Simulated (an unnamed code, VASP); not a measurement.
# InAs: VASP beside the unnamed code

The input POSCAR:

```
InAs
1.0
    4.3113997005      0.0000000000      0.0000000000
   -2.1556998503      3.7337816665      0.0000000000
    0.0000000000      0.0000000000      7.0887855800
In As
2 2
Direct
    0.3333333333      0.6666666667      0.0005881400
    0.6666666667      0.3333333333      0.5005881400
    0.3333333333      0.6666666667      0.3749118600
    0.6666666667      0.3333333333      0.8749118600
```

The input INCAR.step1:

```
SYSTEM = InAs
PREC = Accurate
ENCUT = 520
ISMEAR = -1
SIGMA = 0.05
LREAL = .False.
LASPH = .True.
NELM = 80
NBANDS = 26
GGA = PE
ALGO = Normal
EDIFF = 1E-4
LWAVE = .True.
LCHARG = .False.
```

File INCAR.step2:

```
SYSTEM = InAs
PREC = Accurate
ENCUT = 520
EDIFF = 1E-6
ISMEAR = -1
SIGMA = 0.05
LREAL = .False.
LASPH = .True.
NELM = 80
ALGO = Normal
ISIF = 2
LWAVE = .False.
LCHARG = .False.
METAGGA = R2SCAN
LMIXTAU = .True.
IVDW = 12
VDW_S6 = 1.0
VDW_S8 = 0.78981345
VDW_A1 = 0.49484001
VDW_A2 = 5.73083694
NBANDS = 26
ISTART = 1
```

KPOINTS

```
Automatic mesh
0
Gamma
  7 7 4
  0 0 0
```

File input.yaml:

```yaml
crystal:
  lattice:
    - [4.3113997005, 0.0, 0.0]
    - [-2.1556998503, 3.7337816665, 0.0]
    - [0.0, 0.0, 7.08878558]
  atoms:
    - { symbol: In, position: [0.3333333333, 0.6666666667, 0.00058814] }
    - { symbol: In, position: [0.6666666667, 0.3333333333, 0.50058814] }
    - { symbol: As, position: [0.3333333333, 0.6666666667, 0.37491186] }
    - { symbol: As, position: [0.6666666667, 0.3333333333, 0.87491186] }
hamiltonian:
  xc: r2scan
  pseudopotentials: { kind: paw }
  dispersion: d3bj
kpoints:
  mp_grid: { grid: [7, 7, 4] }
scf:
  occupations: { method: fermi_dirac, width: 0.05 }
output:
  forces: true
  stress: true
  eigenvalues: true
  write_density: true
  write_potential: true
  elf: true
  volumetric_format: npy
```

Measurements of this composition are mostly on another form, of space group No. 216.

Alike in both runs: task single point; functional r2SCAN; dispersion D3(BJ); k mesh 7 × 7 × 4; occupations fermi-dirac, width 0.05 eV; no spin polarisation.

|  | VASP | unnamed code |
| --- | --- | --- |
| version | VASP 6.6.1 | unnamed code |
| potentials or method | VASP PAW PBE potentials, release 64 (In_d, As) | unnamed-code PAW |
| plane-wave cutoff (eV) | 520 | 500 |
| valence electrons in the cell | 36 | 56 |

The unnamed code gave:

* gap on the k mesh at the Fermi level (eV): 0.13
* least direct gap on the mesh (eV): 0.13
* pressure (GPa): -0.9
* dispersion energy (meV/atom): -148.8

Problem. Which values does VASP return?

Solution. gap on the k mesh at the Fermi level (eV): 0.13; least direct gap on the mesh (eV): 0.13; pressure (GPa): -0.9; dispersion energy (meV/atom): -148.7.

The two sets of potentials don't hold the same shells in valence.

Caveats: spin-orbit coupling is left out, which moves the levels of the heavy elements; the PAW data sets were made with another functional, which shifts forces and pressure a little (VASP); odd divisions of the mesh miss points on the zone boundary, where band edges often lie, so the gap on the mesh can be too wide (unnamed code); the PAW data sets come from PBE, with cores solved anew for the run's functional, which leaves a small shift of forces and pressure (unnamed code); the dispersion damping was fitted for another functional or another form of the correction (unnamed code). r2SCAN opens gaps a little over a GGA but as a rule still falls short of measured ones.

How long it took:

|  | VASP | unnamed code |
| --- | --- | --- |
| wall time | not given | 14 s |
| run on | 1 core | 2 threads |
| processor | Intel Xeon Platinum 8488C (Sapphire Rapids) | Arm Neoverse V1 |
| launch command | `mpirun -np 1 vasp_std > vasp.out` | `dft run input.yaml --threads 2 --pin off --max-ram 5120MiB --backend cpu --events-out ev --progress --plain --runs-dir out` |

Each time is that of a single run on a shared host, so it is rough. A run may also have computed things that aren't shown. The unnamed code was a development build. These times show the scale of the cost.
